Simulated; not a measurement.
**TiBrO: all-electron results**

```yaml
crystal:
  lattice:
    - [3.48700, 0.00000, 0.00000]
    - [0.00000, 3.78700, 0.00000]
    - [0.00000, 0.00000, 8.52900]
  atoms:
    - { symbol: Ti, position: [0.00000, 0.50000, 0.11080] }
    - { symbol: Ti, position: [0.50000, 0.00000, 0.88920] }
    - { symbol: Br, position: [0.50000, 0.50000, 0.32800] }
    - { symbol: Br, position: [0.00000, 0.00000, 0.67200] }
    - { symbol: O, position: [0.50000, 0.50000, 0.94500] }
    - { symbol: O, position: [0.00000, 0.00000, 0.05500] }
```

Atoms are numbered in the order listed.

The cell comes from COD entry 1523160, which wasn't checked; take it as a given geometry.

Methods: DFT, PBE, all-electron LAPW, scalar-relativistic; DFT, PBE, PAW with the program's default frozen-core files, scalar-relativistic.

For LAPW: a Γ-centred 8×7×4 k mesh, Fermi–Dirac smearing of 0.05 eV, basis error target 0.5 meV/atom, no spin polarisation. PAW takes a cutoff of 420 eV at this cell. The runs share mesh, smearing and spin set-up. Values come from LAPW unless marked.

```
Pressure at this cell                                                                                                  : -0.16 GPa
Largest force                                                                                                          : 0.527 eV/Å on Ti1
Stress xx, yy, zz (compression positive)                                                                               : -2.95, 2.00, 0.46 GPa
Löwdin charges (with 0.18 e of the cell spilling out of the atomic basis, so their sizes and signs hang on that basis) : Ti1 1.05, Br3 -0.22, O5 -0.73 e
Band gap                                                                                                               : none: bands cross the Fermi level, a metal
Volume per atom                                                                                                        : 18.77 Å³
```

Question: Bader charges (from the PAW run): what does the calculation give?

Answer: Ti1 +1.85, Br3 -0.57, O5 -1.28 e.

Question: Give the computed value. Density of states at the Fermi level (0.2 eV bin).

Answer: 5.72 states/eV per cell.

Time and hardware: of two timed runs behind this (inputs of 6 atoms), the shorter needed 26 s of wall time and the longer 1.7 min, on 2 threads (processor not recorded). The program was a development build.
